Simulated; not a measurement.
**MgTi2O4: rattling a relaxed structure**

It was relaxed at this level from a Materials Project cell.

The calculation used DFT PBE, scalar-relativistic, plane waves, PAW. Cutoff 420 eV; k points 12×12×12 on the computed 7-atom cell (Γ-centred); Gaussian smearing, width 0.10 eV; no spin polarisation.

The cell below (7 atoms, space group I-4m2 (No. 119)) is relaxed within its symmetry.

```
CELL_PARAMETERS angstrom
-2.05311 2.05311 4.22264
2.05311 -2.05311 4.22264
2.05311 2.05311 -4.22264
ATOMIC_POSITIONS crystal
Mg 0.25000 0.75000 0.50000
Ti 0.50000 0.50000 0.00000
Ti 0.75000 0.25000 0.50000
O 0.74485 0.74485 0.00000
O 0.49995 0.99995 0.50000
O 0.25515 0.25515 0.00000
O 0.00005 0.50005 0.50000
```

For the test it was strained at random (σ = 1.5 % a component), the atoms were moved at random (σ = 0.15 Å), and all was relaxed again on a coarse 6×6×6 mesh (in the run’s order of axes) with 0.20 eV smearing, with no symmetry imposed.

No Hubbard U is applied to the open shell of Ti.

**Question.** What happens?

**Answer.** It returns, within 1 meV/atom of the unmoved cell on that mesh and with the same symmetry when read at 0.1 Å. No instability shows in this cell; modes of other wave vectors, which need another repeat, aren't tested.

Wall time of the runs with 7 atoms in the input, where recorded: PBE single point, 3.2 s; PBE cell relaxation (2 runs), 77 s to 1.8 min each. They ran on one thread of Intel Xeon 6975P-C (Granite Rapids). This isn't a like-for-like benchmark. The hosts were shared, and the program was a development build.
